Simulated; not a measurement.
Input and command of a calculation (plane waves; scalar-relativistic PAW potentials unless the input names others):

```yaml
crystal:
  lattice:
    - [0.0, 2.638067075, 3.1761312]
    - [2.7339263, 0.0, 3.1761312]
    - [2.7339263, 2.638067075, 0.0]
  atoms:
    - { symbol: Tl, position: [0.0, 0.0, 0.0] }
    - { symbol: F, position: [0.5, 0.5, 0.5] }
basis:
  ecutwfc: 420
kpoints:
  mp_grid: { grid: [8, 8, 8] }
hamiltonian:
  xc: pbe
scf:
  occupations: { method: gaussian, width: 0.02 }
  max_iter: 1
output:
  forces: true
  eigenvalues: true
  stress: true
```

```bash
dft run input.yaml --threads 1 --pin off --max-ram 1331MiB --backend cpu --events-out ev --progress --plain --runs-dir out
```

Abridged log:
```
Pseudopotentials: kind: paw
Pseudopotential: Tl, paw, valence charge 13, recommended cutoff 420 eV (normal)
Pseudopotential: F, paw, valence charge 7, recommended cutoff 420 eV (normal)
Functional definition: PBE
Crystal: 2 atoms, lattice volume = 45.814 Å³
Basis set: ecut = 420 eV, 895 PW (Γ), exchange–correlation on 60×60×54 points (8 copies of the dense FFT grid, shifted against one another)
Bands: 14, of which v1, the nominal top of the filled ones, is band 10 counted from 1 (9 counted from 0)
Symmetry: 8 space group operations
Space group: Fmmm (ITA 69), of the structure as read, at distance tolerance 3.6e-5 Å
k-points: 95 of 512
Initial density: superposition of atomic densities (neutral atoms: chi_scale 0, normalization atom), corrected by the library's trained network
Initial wavefunctions: pseudopotential atomic-orbital guess
Functional: x = pbe(κ = 0.804, μ = 0.21951497), c = pbe(β = 0.06672455)
SCF iter   1: F=—  HF=-12253.057940 eV  |F-HF|=—  |Δ(HF+E_count)|=         —  Δρ=1.86e-3  dr2=3.76e-4  ethr=1.77e-3  ⟨swp⟩=4.0  Hψ=14105  notcnv=0
```

Q: What should be changed?

A: The fault is too few SCF iterations (scf.max_iter: not typed → 1, the first being the value of the sound run). Setting it back cures it. The log, from which this was withheld above, says: «Error: did not converge after 1 iterations: dr2 = 3.76e-4 (threshold 1.00e-7), under the density mixer `msr1`, which `scf.mixing.algorithm: auto` chose by the deck's other keys (type `scf.mixing.algorithm: msr1` to keep it); raise `scf.max_iter`, which need not help a stalled SCF, or adjust the mixing (`scf.mixing`) or, under a smearing, its width (`scf.occupations.width` …» The run stopped without converging. A reference run from the same start on usual settings converged with pressure 2.02 GPa, largest force 0.000 eV/Å, gap on the mesh 2.11 eV.

Run times: of two timed runs behind this (inputs of 2 atoms; 1 unconverged or failed), the shorter lasted 2.3 s of wall time and the longer 6.4 s, on one thread (processor not recorded). The program was a development build.
